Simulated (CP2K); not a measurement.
AlPt3 under changes of volume

One of the cells (14.715 Å³/atom); the others are scaled copies at fixed shape and fractional positions:

```
Pt Al
1.0
     3.88993    0.00000    0.00000
     0.00000    3.88993    0.00000
     0.00000    0.00000    3.88993
Pt Al
3 1
Direct
  0.50000 0.00000 0.50000
  0.50000 0.50000 0.00000
  0.00000 0.50000 0.50000
  0.00000 0.00000 0.00000
```

The cell comes from a database or a generator and needn't be the stable form of this composition.

* Program: CP2K 2026.2
* Functional: PBE
* Potentials or basis: POTENTIAL_UZH Pt GTH-PBE-q18, Al GTH-PBE-q3; TZVP-MOLOPT-PBE-GTH basis
* Density cutoff: 6123 eV
* k mesh: 7 × 7 × 7
* Occupations: fermi-dirac, width 0.05 eV
* Spin: no spin polarisation

```csv
volume (Å³/atom),energy over the lowest point (meV/atom),pressure (GPa)
13.832,?,?
14.127,42.80,16.4
14.421,18.46,10.3
14.715,4.58,5.0
15.009,0.00,0.2
15.304,3.67,-4.0
15.598,14.64,-7.7
```

What does the run at 13.832 Å³/atom give?

Energy over the lowest point 78.92 meV/atom; pressure 23.2 GPa.

Worked out: A Birch-Murnaghan fit of order 3 (a polynomial in V^(-2/3)) to the other rows has its minimum at 15.02 Å³/atom with B0 = V·E''(V) = 228 GPa and B' = 5.1. It gives 79.10 meV/atom at 13.832 Å³/atom, against the run's 78.92, and -dE/dV = 23.2 GPa, against 23.2.

Energies are extrapolated to zero smearing.

Caveats: the basis of atomic orbitals isn't converged, which shifts pressures, moduli and gaps.

Cost: 7 timed runs behind this (PBE single point; inputs of 4 atoms) took 21 to 37 s of wall time each (median 28 s), on 2 MPI ranks of AMD EPYC 9R45 (Zen 5). Launch command: `OMP_NUM_THREADS=1 mpirun -n 2 cp2k.psmp -i alpt3_eos.inp -o alpt3_eos.out`. The hosts were shared with other jobs, which can slow a run.
